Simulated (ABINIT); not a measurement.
Runs of ABINIT 10.8.3 (patched build) on InP. The structure is hexagonal, space group P6_3mc (No. 186). Conventional cell: a = 4.168 Å, b = 4.168 Å, c = 6.840 Å, α = 90.00°, β = 90.00°, γ = 120.00°. In (site symmetry 3m) has 4 P at 2.55 to 2.56 Å as nearest neighbours. P (site symmetry 3m) has 4 In at 2.55 to 2.56 Å as nearest neighbours. Measurements of this composition are mostly on another form, of space group No. 216.

```csv
level,gap on the mesh (eV),pressure (GPa),largest force (eV/Å)
PW91,0.59,1.3,-
r2SCAN,1.08,(b),-
SCAN,0.96,-0.6,0.02
PBEsol,0.54,-1.2,-
BLYP,0.52,(a),0.01
```

Alike in all rows: task single point; potentials or basis JTH PAW PBE v2.0; no spin polarisation; cell as given; k mesh 7 × 7 × 4; cutoff (eV) 707; smearing fermi-dirac 0.05 eV.

Q: Estimate the missing entries.

A: (a) 4.8; (b) -0.2.

Caveats: the PAW data sets were made with another functional, which shifts forces and pressure a little; spin-orbit coupling is left out, which moves the levels of the heavy elements.

A k mesh can miss the band edges, and the runs leave out spin-orbit coupling on In.

Runs at the PBE level aren't shown here.

Wall time of the runs with 4 atoms in the input: BLYP single point, 93 s; PW91 single point, 1.7 min; PBEsol single point, 1.7 min; SCAN single point, 4.2 min; r2SCAN single point, 4.3 min. They ran on one thread of Arm Neoverse V1. Launch command: `abinit run.abi > log 2>&1`. This isn't a like-for-like benchmark. The hosts were shared, so the times are rough.
